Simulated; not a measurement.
Geometry optimisation: input, command and trajectory.

```yaml
crystal:
  lattice:
    - [1.4345205649, 0.8282208343, 4.7584966595]
    - [-1.4345205649, 0.8282208343, 4.7584966595]
    - [0.0, -1.6564416687, 4.7584966595]
  atoms:
    - { symbol: Li, position: [0.0, 0.0, 0.0] }
    - { symbol: Co, position: [0.5, 0.5, 0.5] }
    - { symbol: O, position: [0.239548144, 0.239548144, 0.239548144] }
    - { symbol: O, position: [0.760451856, 0.760451856, 0.760451856] }
basis:
  ecutwfc: 420
kpoints:
  mp_grid: { grid: [12, 12, 12] }
hamiltonian:
  xc: pbe
  hubbard: { sites: [{ species: Co, l: d, u_eff: 3.32 }] }
scf:
  occupations: { method: gaussian, width: 0.02 }
output:
  forces: true
  stress: true
  eigenvalues: true
  write_density: true
  write_potential: true
  elf: true
  volumetric_format: npy
relax:
  adjacent_minimum: "off"
  f_tol: 0.01
  max_steps: 30
  cell: { stress_tol: 0.1, fix: [volume] }
```

```bash
dft run input.yaml --threads 1 --pin off --max-ram 2560MiB --backend cpu --events-out ev --progress --plain --runs-dir out
```

Computed with DFT PBE+U, scalar-relativistic, plane waves, PAW.

The volume is held at 1.03 times that of the relaxed cell.

Of 4 frames 3 are shown, positions in Å and forces in eV/Å; the SCF threshold varies from step to step. Steps run on the plane waves of an earlier cell, with a Pulay correction in the pressure. The basis is chosen afresh for the last frame, the zero of the energies, and at times for earlier ones too; energy and pressure step there, also at an unchanged geometry. Spin polarisation was left out; whether the Co atoms would carry moments isn't shown by this run.

```xyz
4
Lattice="1.4345 0.8282 4.7585 -1.4345 0.8282 4.7585 0.0000 -1.6564 4.7585" Properties=species:S:1:pos:R:3:forces:R:3 pbc="T T T" step=1 free_energy_over_end_meV_per_atom=1.17 pressure_GPa=-5.39
Li    0.0000    0.0000    0.0000    0.0000    0.0000    0.0000
Co    0.0000    0.0000    7.1377    0.0000    0.0000    0.0000
O     0.0000    0.0000    3.4197    0.0000    0.0000   -0.2636
O     0.0000    0.0000   10.8558    0.0000    0.0000    0.2636
4
Lattice="1.4321 0.8268 4.7749 -1.4321 0.8268 4.7749 0.0000 -1.6536 4.7749" Properties=species:S:1:pos:R:3:forces:R:3 pbc="T T T" step=2 free_energy_over_end_meV_per_atom=0.29 pressure_GPa=-4.65
Li    0.0000    0.0000    0.0000    0.0000    0.0000    0.0000
Co    0.0000    0.0000    7.1623    0.0000    0.0000    0.0000
O     0.0000    0.0000    3.4238    0.0000    0.0000   -0.1371
O     0.0000    0.0000   10.9008    0.0000    0.0000    0.1371
4
Lattice="1.4311 0.8262 4.7815 -1.4311 0.8262 4.7815 0.0000 -1.6524 4.7815" Properties=species:S:1:pos:R:3:forces:R:3 pbc="T T T" step=4 free_energy_over_end_meV_per_atom=0.00 pressure_GPa=-3.93
Li    0.0000    0.0000    0.0000    0.0000    0.0000    0.0000
Co    0.0000    0.0000    7.1723    0.0000    0.0000    0.0000
O     0.0000    0.0000    3.4208    0.0000    0.0000    0.0017
O     0.0000    0.0000   10.9238    0.0000    0.0000   -0.0017
```

Time: 41 s on 1 thread of Intel(R) Xeon(R) Platinum 8375C CPU @ 2.90GHz (Ice Lake), on a shared host, peak memory 0.53 GiB.